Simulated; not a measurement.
# RbScS2 (R-3m): reference runs

Reference runs on RbScS2: the cell as given and a disturbed copy.

Everything below comes from runs of the program. Logs are shortened: lines on timing, memory, paths and dates and some standing lists are left out, and cuts for length are marked.

## Step 1: The structure

The structure is trigonal, space group R-3m (No. 166). The conventional cell has a = 3.830 Å, b = 3.830 Å, c = 22.656 Å, α = 90.00°, β = 90.00°, γ = 120.00°. Rb (site symmetry -3m) is surrounded by 6 S at 3.25 Å. Sc (site symmetry -3m) is surrounded by 6 S at 2.61 Å. Around S (site symmetry 3m) lie 3 Sc at 2.61 Å.

## Step 2: Single point, PBE

The input, input.yaml:

```yaml
crystal:
  lattice:
    - [1.91495, 1.105596898, 7.552]
    - [-1.91495, 1.105596898, 7.552]
    - [0.0, -2.211193796, 7.552]
  atoms:
    - { symbol: Rb, position: [0.0, 0.0, 0.0] }
    - { symbol: Sc, position: [0.5, 0.5, 0.5] }
    - { symbol: S, position: [0.77189, 0.77189, 0.77189] }
    - { symbol: S, position: [0.22811, 0.22811, 0.22811] }
hamiltonian:
  xc: pbe
  pseudopotentials: { kind: paw }
kpoints:
  mp_grid: { grid: [8, 8, 8] }
scf:
  occupations: { method: fermi_dirac, width: 0.05 }
output:
  forces: true
  stress: true
  eigenvalues: true
```

Potentials or basis: built-in PAW.

Command:

```bash
> dft run input.yaml --threads 2 --pin off --max-ram 5120MiB --backend cpu --events-out ev --progress --plain --runs-dir out
```

Output:

```text
Warning: RAYON_NUM_THREADS=2 ignored (pool sized by the plan → 2); use --threads N
basis.fft_grid_basis auto: the FFT boxes are laid along the combinations [[1, 0, -1], [0, 1, -1], [0, 0, 1]] of the cell's own vectors, 3.830, 3.830 and 7.869 Å long. The dense box has 27×27×54 points. Along the cell's own vectors, as sized, it would have 54×54×54, 4.00 times as many. Of the 12 symmetry operations that the crystal satisfies within crystal.symmetry.tolerance (time reversal apart; of a slab, those that keep its plane) the dense box along the cell's own vectors carries 12, and the one as laid loses 8 of those. basis.fft_grid_basis: typed keeps the cell's own vectors: state it where this run's energies or levels are differenced outside the engine with another run's, or held beside a run that keeps those vectors.
Engine: dft, x86_64-unknown-linux-gnu
Pseudopotentials: kind: paw
Pseudopotential: Rb, paw, valence charge 9, recommended cutoff 420 eV (normal), Rb.paw
Pseudopotential: Sc, paw, valence charge 11, recommended cutoff 420 eV (normal), Sc.paw
Pseudopotential: S, paw, valence charge 6, recommended cutoff 420 eV (normal), S.paw
Functional definition: PBE
  parameter kappa = 0.804
  parameter beta = 0.06672455060314922
  exchange = pbe_x(kappa = kappa, mu = beta*pi^2/3)
  correlation = pbe_c(beta = beta)
Crystal: 4 atoms, lattice volume = 95.933 Å³
Basis set: ecut = 420 eV, 1885 PW (Γ), FFT grids on a1−a3, a2−a3, a3, exchange–correlation on 54×54×108 points (8 copies of the dense FFT grid, shifted against one another)
Bands: 20, of which v1, the nominal top of the filled ones, is band 16 counted from 1 (15 counted from 0)
Symmetry: 12 space group operations
Space group: R-3m (ITA 166), of the structure as read, at distance tolerance 4.6e-5 Å
k-points: 65 of 512
Non-local potential: Rb, projectors of the file, l = 0: 3, l = 1: 2, l = 2: 2
Non-local potential: Sc, projectors of the file, l = 0: 3, l = 1: 2, l = 2: 3, l = 3: 1
Non-local potential: S, projectors of the file, l = 0: 2, l = 1: 2, l = 2: 2
PAW form: soft (Blöchl's): semilocal exchange-correlation on the pseudo side does not see the compensation charge
PAW one-centre angular grid: Rb, 110 points (default); XC on 64 Gauss nodes
PAW one-centre angular grid: Sc, 590 points (default); XC on 64 Gauss nodes
PAW one-centre angular grid: S, 110 points (default); XC on 64 Gauss nodes
Initial density: superposition of atomic densities (neutral atoms: chi_scale 0, normalization atom), corrected by the library's trained network
Initial wavefunctions: pseudopotential atomic-orbital guess
Functional: x = pbe(κ = 0.804, μ = 0.2195149727645171), c = pbe(β = 0.06672455060314922)
SCF iter   1: F=—  HF=-7214.184623 eV  |F-HF|=—  |Δ(HF+E_count)|=         —  Δρ=7.64e-4  dr2=8.96e-4  ethr=1.77e-3  ⟨swp⟩=6.0  Hψ=6945  notcnv=0
preconditioner: auto → Resta (q_TF=auto, 2.272 Å⁻¹)  ε∞=4.8  [insulator: Δε(μ)=1.718 eV  Ē_g=9.101 eV  σ=0.050 eV  W_gap=1.00  n_scr=22 (ndim 8)  ℏωp=17.8 eV  f_vac=0.015  D(μ)=0.00/eV (n_scr^D=0)  ε∞_Penn≈4.8]
SCF iter   2: F=—  HF=-7214.184015 eV  |F-HF|=—  |Δ(HF+E_count)|=   6.08e-4  Δρ=2.81e-4  dr2=4.62e-5  ethr=2.80e-6  ⟨swp⟩=2.1  Hψ=2627  notcnv=0
SCF iter   3: F=—  HF=-7214.184129 eV  |F-HF|=—  |Δ(HF+E_count)|=   1.14e-4  Δρ=1.53e-4  dr2=1.40e-5  ethr=1.44e-7  ⟨swp⟩=2.5  Hψ=2028  notcnv=0
SCF iter   4: F=—  HF=-7214.184168 eV  |F-HF|=—  |Δ(HF+E_count)|=   3.89e-5  Δρ=2.03e-5  dr2=4.65e-7  ethr=4.38e-8  ⟨swp⟩=2.0  Hψ=2015  notcnv=0
iter 5 did not close the SCF: its close was put off for the readings that it lacked (scf_convergence_deferred on its scf_iter line)
SCF iter   5: F=-7214.184168 eV  HF=-7214.184168 eV  |F-HF|=2.53e-8  |Δ(HF+E_count)|=   5.41e-7  Δρ=5.65e-6  dr2=4.32e-8  ethr=1.45e-9  ⟨swp⟩=2.2  Hψ=2095  notcnv=0
SCF iter   6: F=-7214.184168 eV  HF=-7214.184168 eV  |F-HF|=1.90e-9  |Δ(HF+E_count)|=   3.94e-8  Δρ=1.18e-6  dr2=2.16e-9  ethr=1.35e-10  ⟨swp⟩=2.4  Hψ=4727  notcnv=0
SCF 1 converged in 6 iterations: F = -7214.184168 eV  dr2 = 2.16e-9
SCF converged after 6 iterations
Free energy (F): -7214.184168 eV
Harris-Foulkes:  -7214.184168 eV  (|F-HF|=1.90e-9)
Internal energy: -7214.184168 eV  (E = F + TS)
E sigma→0 (E₀):  -7214.184168 eV
Fermi energy:    7.332809 eV
--- Per-component energies (eV) ---
  E_band       = -238.257833
  E_kinetic    = 670.994486
  E_local      = -1777.158745  (includes V_loc(G=0)·N_el)
  E_nonlocal   = 309.598970
  E_hartree    = 582.614453
  E_xc         = -432.844206
  E_vxc        = -445.825433  (∫ρ·V_xc dr)
  E_paw        = -4772.976677  (= ΣΔE_a)
  E_vpaw       = -161.096475  (= ΣTr[D̂ρ^β])
  E_aug_tail   = 0.000012  (compensation charges beyond the density's cutoff)
  E_ewald      = -1794.412462
  E_smearing   = -0.000000  (= −TS)
  E_closure    = -0.000000  (closes the sum)
  Σ components = -7214.184168   (vs F -7214.184168, Δ=0.00e0)
--- Forces (eV/Å), atoms counted from 1 ---
  atom   1  Rb    -0.00000000    -0.00000000     0.00000000
  atom   2  Sc    -0.00000000     0.00000000     0.00000000
  atom   3  S      0.00000000     0.00000000    -0.02288103
  atom   4  S      0.00000000    -0.00000000     0.02288103
  max |Σ_I F_I| component: 4.36e-31 eV/Å
--- Stress (GPa, compression-positive) ---
        1.479769       0.000000       0.000000
        0.000000       1.479769       0.000000
        0.000000       0.000000       1.240764
  P = ⅓ Tr σ = 1.4001 GPa (14.001 kbar)
--- Band table (eV; the first three rows and the last of 65) ---
  k-point 0: bands = ["-42.5365", "-21.1604", "-21.0929", "-21.0929", "-19.8485", "-5.4756", "-5.1673", "-3.6372", "-3.6372", "-3.2054", "3.1066", "4.7172", "4.7172", "6.1168", "6.4616", "6.4616", "8.9448", "8.9448", "9.0392", "10.0626"]
  k-point 1: bands = ["-42.5357", "-21.1580", "-21.1047", "-21.0955", "-19.8348", "-5.3971", "-5.0919", "-3.7541", "-3.6675", "-3.2606", "3.2946", "4.4763", "4.7557", "5.7251", "6.1331", "6.2199", "8.9228", "9.2070", "9.2934", "10.3706"]
  k-point 2: bands = ["-42.5338", "-21.1524", "-21.1328", "-21.1017", "-19.8017", "-5.1904", "-4.9420", "-3.9726", "-3.7394", "-3.3966", "3.6384", "4.0365", "4.6396", "4.8448", "5.7811", "5.9457", "8.7458", "9.6114", "9.7602", "10.3461"]
  k-point 64: bands = ["-42.5365", "-21.1606", "-21.0929", "-21.0929", "-19.8482", "-5.7783", "-4.5807", "-3.6373", "-3.6373", "-3.5598", "3.6418", "4.7513", "4.7513", "5.2205", "6.3723", "6.3723", "8.9625", "8.9625", "9.4300", "10.2713"]
```

It took 3.4 s on 2 threads of Intel Xeon at 2.70GHz, shared host; peak memory 0.46 GiB.

What came out:

| Item | Value |
| --- | --- |
| Free energy | -7214.1842 eV |
| Pressure | 1.4 GPa |
| Largest force | 0.023 eV/Å |
| Band gap on the k mesh | 1.73 eV, indirect (least direct gap 2.48 eV) |

Forces in eV/Å, atoms in the order of the input:
```
Rb   0.000  0.000  0.000
Sc   0.000  0.000  0.000
S    0.000  0.000 -0.023
S    0.000  0.000  0.023
```

Levels at points of the mesh, in eV from the valence-band top:
```csv
k point,band 12,band 13,band 14,band 15,band 16,band 17,band 18,band 19,band 20
"(0.00, 0.00, 0.00)",-1.74,-1.74,-0.34,0.00,0.00,2.48,2.48,2.58,3.60
"(0.00, 0.00, -0.50)",-2.88,-1.50,-1.50,-1.45,-1.14,2.06,3.42,3.48,4.06
"(0.00, -0.50, -0.50)",-2.57,-1.82,-1.58,-1.03,-1.01,1.73,3.41,3.47,4.53
"(-0.50, -0.50, -0.50)",-1.71,-1.71,-1.24,-0.09,-0.09,2.50,2.50,2.97,3.81
```

A k mesh can miss the band edges.

## Step 3: Single point, PBE (atoms moved at random, drawn with an rms of 0.05 Å)

The input, input.yaml:

```yaml
crystal:
  lattice:
    - [1.91495, 1.105596898, 7.552]
    - [-1.91495, 1.105596898, 7.552]
    - [0.0, -2.211193796, 7.552]
  atoms:
    - { symbol: Rb, position: [0.009991, -0.008842, 0.001665] }
    - { symbol: Sc, position: [0.506093, 0.504964, 0.493448] }
    - { symbol: S, position: [0.780441, 0.774829, 0.760536] }
    - { symbol: S, position: [0.231796, 0.234845, 0.220289] }
hamiltonian:
  xc: pbe
  pseudopotentials: { kind: paw }
kpoints:
  mp_grid: { grid: [8, 8, 8] }
scf:
  occupations: { method: fermi_dirac, width: 0.05 }
output:
  forces: true
  stress: true
  eigenvalues: true
```

Potentials or basis: built-in PAW.

Command:

```bash
> dft run input.yaml --threads 2 --pin off --max-ram 5120MiB --backend cpu --events-out ev --progress --plain --runs-dir out
```

It took 21 s on 2 threads of Intel Xeon at 2.70GHz, shared host; peak memory 0.69 GiB.

Results (log left out):

| Item | Value |
| --- | --- |
| Free energy | -7214.1787 eV |
| Pressure | 1.3 GPa |
| Largest force | 0.245 eV/Å |
| Band gap on the k mesh | 1.71 eV, indirect (least direct gap 2.46 eV) |

Forces on the atoms (eV/Å):
```
Rb  -0.048  0.052  0.017
Sc   0.000  0.021 -0.244
S   -0.019 -0.058  0.183
S    0.067 -0.014  0.044
```

Stress tensor (GPa, compression positive):
```
1.35 0.01 0.11
0.01 1.36 0.05
0.11 0.05 1.09
```

Levels at points of the mesh, in eV from the valence-band top:
```csv
k point,band 13,band 14,band 15,band 16,band 17,band 18,band 19,band 20
"(0.00, 0.00, 0.00)",-1.73,-0.36,-0.01,0.00,2.46,2.47,2.56,3.60
"(0.00, 0.00, -0.50)",-1.52,-1.52,-1.45,-1.13,2.03,3.40,3.47,4.06
"(0.00, -0.50, 0.00)",-1.52,-1.50,-1.46,-1.13,2.03,3.40,3.47,4.06
"(0.00, -0.50, -0.50)",-1.83,-1.58,-1.04,-1.02,1.71,3.39,3.45,4.50
"(-0.50, 0.00, 0.00)",-1.54,-1.50,-1.45,-1.13,2.02,3.40,3.46,4.07
"(-0.50, 0.00, -0.50)",-1.84,-1.60,-1.03,-1.01,1.72,3.39,3.46,4.51
"(-0.50, -0.50, 0.00)",-1.84,-1.60,-1.03,-1.01,1.71,3.39,3.46,4.51
"(-0.50, -0.50, -0.50)",-1.70,-1.26,-0.10,-0.09,2.48,2.49,2.93,3.83
```
